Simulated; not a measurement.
From the elastic tensor of VRu to moduli and sound speeds

Method: DFT PBEsol, scalar-relativistic, plane waves, PAW. Cutoff 420 eV, 14×14×14 k-points (Γ-centred), Gaussian smearing of 0.20 eV. No spin polarisation.

Symmetry: Pm-3m, No. 221, cubic system. Conventional cell: a = 2.971 Å, b = 2.971 Å, c = 2.971 Å, α = 90.00°, β = 90.00°, γ = 90.00°. Around V (site symmetry m-3m) lie 8 Ru at 2.57 Å. Ru (site symmetry m-3m) is surrounded by 8 V at 2.57 Å.

In a metal, frequencies and elastic constants depend on the k mesh and the smearing, soft modes and shear constants most.

Relaxed-ion constants (GPa, on the Cartesian axes of the calculation):
```
356.5 232.0 232.0   0.0   0.0   0.0
232.0 356.5 232.0   0.0   0.0   0.0
232.0 232.0 356.5   0.0   0.0   0.0
  0.0   0.0   0.0 108.6   0.0   0.0
  0.0   0.0   0.0   0.0 108.6   0.0
  0.0   0.0   0.0   0.0   0.0 108.6
```

Density 9.621 g/cm³; 2 atoms in 26.24 Å³.

The values that follow are for a polycrystal of randomly turned grains, by Hill's mean where one number stands.

| Quantity | Value |
| --- | --- |
| Bulk modulus, Voigt / Reuss / Hill | 273.5 / 273.5 / 273.5 GPa |
| Shear modulus, Voigt / Reuss / Hill | 90.1 / 83.7 / 86.9 GPa |
| Young's modulus | 236 GPa |
| Poisson ratio | 0.356 |
| Pugh ratio B/G | 3.15 (over 1.75, the rule of thumb for ductile) |
| Universal anisotropy index | 0.38 |
| Longitudinal and transverse sound speeds | 6361 and 3005 m/s |
| Debye temperature from the mean sound speed | 427 K |

Cost: 1 run of about 1.4 core-minutes, on Arm Neoverse V1 (shared hosts).